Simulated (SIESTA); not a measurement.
This SIESTA 5.4.2 run on HgS needs a look.

File HgS.fdf:

```
SystemName                      Metacinnabar
SystemLabel                     HgS
NumberOfSpecies                 2
NumberOfAtoms                   2
%block ChemicalSpeciesLabel
  1  80 Hg
  2  16 S
%endblock ChemicalSpeciesLabel

LatticeConstant                 1.0 Ang
%block LatticeVectors
     0.0000000000     2.9258500000     2.9258500000
     2.9258500000     0.0000000000     2.9258500000
     2.9258500000     2.9258500000     0.0000000000
%endblock LatticeVectors
AtomicCoordinatesFormat         Ang
%block AtomicCoordinatesAndAtomicSpecies
     0.0000000000     0.0000000000     0.0000000000  1
     4.3887750000     4.3887750000     4.3887750000  2
%endblock AtomicCoordinatesAndAtomicSpecies

%block XC.Mix
  2
  GGA LIBXC-00-GGA_X_OPTX 1.0 0.0
  GGA LIBXC-00-GGA_C_LYP 0.0 1.0
%endblock XC.Mix
PAO.BasisSize                   TZP
PAO.EnergyShift                 0.002 Ry
Mesh.Cutoff                     800 Ry
Spin                            spin-orbit
%block DM.InitSpin
    1   0.501    90.00    45.00
    2   0.000     0.00     0.00
%endblock DM.InitSpin
WriteOrbMom                     true
OccupationFunction              FD
ElectronicTemperature           0.05 eV
MaxSCFIterations                75
SCF.MustConverge                false
SCF.Mixer.Method                Pulay
SCF.Mixer.Weight                0.1
SCF.Mixer.History               10
SCF.DM.Tolerance                5.0e-05
SCF.H.Tolerance                 1.0e-03 eV
WriteForces                     true
Charge.Mulliken                 end
Charge.Hirshfeld                end
Charge.Voronoi                  end
Charge.Mulliken.Format          2
SaveRho                         true
SaveElectrostaticPotential      true
%block kgrid.MonkhorstPak
    6   0   0  0.0
    0   6   0  0.0
    0   0   6  0.0
%endblock kgrid.MonkhorstPak
```

Potentials or basis: PseudoDojo 0.4 standard (PBE files, fully relativistic), TZP (energy shift 0.002 Ry).

Run with:

```console
$ siesta < HgS.fdf > HgS.out 2>&1
```

HgS.out:

```text
Version         : 5.4.2

                           ***********************
                           *  WELCOME TO SIESTA  *
                           ***********************

 NOTE: Siesta V5 introduces some new defaults for basis-set generation
 NOTE: which might lead to slightly different numerical results.
 NOTE: Please see the manual for full details and compatibility measures.

reinit: Reading from standard input
reinit: Dumping input in INPUT_TMP.38143
************************** Dump of input data file ****************************
SystemName                      Metacinnabar
SystemLabel                     HgS
NumberOfSpecies                 2
NumberOfAtoms                   2
%block ChemicalSpeciesLabel
  1  80 Hg
  2  16 S
%endblock ChemicalSpeciesLabel
LatticeConstant                 1.0 Ang
[... 943 lines left out ...]
    2  7 3py       -0.44868   0.00000      0.000   0.000  -0.000
    2  8 3pz       -0.44868   0.00000      0.000   0.000  -0.000
    2  9 3px       -0.44868   0.00000      0.000   0.000  -0.000
    2 10 3py        0.58895   0.00000     -0.000  -0.000   0.000
    2 11 3pz        0.58895   0.00000     -0.000  -0.000   0.000
    2 12 3px        0.58895   0.00000     -0.000  -0.000   0.000
    2 13 3Pdxy      0.00576   0.00000      0.000   0.000  -0.000
    2 14 3Pdyz      0.00576   0.00000      0.000   0.000  -0.000
    2 15 3Pdz2      0.02826   0.00000     -0.000  -0.000   0.000
    2 16 3Pdxz      0.00576   0.00000      0.000   0.000  -0.000
    2 17 3Pdx2-y2   0.02826   0.00000     -0.000  -0.000   0.000
    2     Total     5.92625   0.00000     -0.000  -0.000   0.000

Total              26.00000   0.00000     -0.000  -0.000   0.000

Mulliken Atomic Populations:
Atom #   charge [q] valence [e]           S      Sx [e]      Sy [e]      Sz [e]  Species
     1    -0.073748   20.073748    0.000001   -0.000000   -0.000000    0.000001  Hg
     2     0.073748    5.926252    0.000003   -0.000000   -0.000000    0.000003  S
 Total    -0.000000                0.000003   -0.000000   -0.000000    0.000003

Hirshfeld Atomic Populations:
Atom #   charge [q] valence [e]           S      Sx [e]      Sy [e]      Sz [e]  Species
     1     0.669304   19.330696    0.000001   -0.000000   -0.000000    0.000001  Hg
     2    -0.669310    6.669310    0.000003   -0.000000   -0.000000    0.000003  S
 Total    -0.000006                0.000003   -0.000000   -0.000000    0.000003

Voronoi Atomic Populations:
Atom #   charge [q] valence [e]           S      Sx [e]      Sy [e]      Sz [e]  Species
     1     0.586023   19.413977    0.000001   -0.000000   -0.000000    0.000001  Hg
     2    -0.586029    6.586029    0.000003   -0.000000   -0.000000    0.000003  S
 Total    -0.000006                0.000003   -0.000000   -0.000000    0.000003

Job completed
```

Among its messages:

```text
initDM: WARNING: atom 1 has a closed-shell and cannot be polarized
xc_check: WARNING: Pseudopotential generated with GGA PBE functional
```

Q: Diagnose the run.

A: The calculation finished and met its thresholds. The input holds a flaw that was put in on purpose: misspelt key, which is passed over, so that the default holds (kgrid.MonkhorstPak = ["  6   0   0  0.0", "  0   6   0  0.0", "  0   0   6  0.0"]; kgrid.MonkhorstPack = left out). The program doesn't stop on it, so the numbers can't be trusted though the run ends normally.

Time and hardware: the SIESTA run behind this (2 atoms in its input) took 69 s of wall time on one thread of Arm Neoverse V2. The host was shared with other jobs, which can slow a run.
